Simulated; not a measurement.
Input and command of a calculation (plane waves; scalar-relativistic PAW potentials unless the input names others):

```yaml
crystal:
  lattice:
    - [-2.7889490837, 2.7889490837, 2.7889490837]
    - [2.7889490837, -2.7889490837, 2.7889490837]
    - [2.7889490837, 2.7889490837, -2.7889490837]
  atoms:
    - { symbol: Fe, position: [0.0, 0.0, 0.0], spin: 2.7 }
    - { symbol: Fe, position: [0.0, 0.0, 0.5], spin: 3.02 }
    - { symbol: Fe, position: [0.0, 0.5, 0.0], spin: 3.02 }
    - { symbol: Fe, position: [0.5, 0.0, 0.0], spin: 3.02 }
    - { symbol: Fe, position: [0.5, 0.5, 0.5], spin: 3.02 }
    - { symbol: Co, position: [0.0, 0.5, 0.5], spin: 2.0 }
    - { symbol: Co, position: [0.5, 0.5, 0.0], spin: 2.0 }
    - { symbol: Co, position: [0.5, 0.0, 0.5], spin: 2.0 }
basis:
  ecutwfc: "40 Ry/bohr"
kpoints:
  mp_grid: { grid: [10, 10, 10] }
hamiltonian:
  xc: pbe
scf:
  occupations: { method: gaussian, width: 0.1 }
  max_iter: 100
output:
  forces: true
  eigenvalues: true
  stress: true
magnetization:
  spin_polarized: true
```

```bash
dft run input.yaml --threads 2 --pin off --max-ram 5120MiB --backend cpu --events-out ev --progress --plain --runs-dir out
```

Problem. What will the program do with this input?

Solution. The program refuses it, because of a cutoff in the wrong unit (basis.ecutwfc: 420 → "40 Ry/bohr"). With the sound run's settings it is accepted.

Abridged log:
```
Error: YAML parse error: error: line 16 column 12: unknown unit factor `Ry/bohr`
  --> <input>:16:12
   |
14 |     - { symbol: Co, position: [0.5, 0.0, 0.5], spin: 2.0 }
15 | basis:
16 |   ecutwfc: "40 Ry/bohr"
   |            ^ unknown unit factor `Ry/bohr`
17 | kpoints:
18 |   mp_grid: { grid: [10, 10, 10] }
   |
```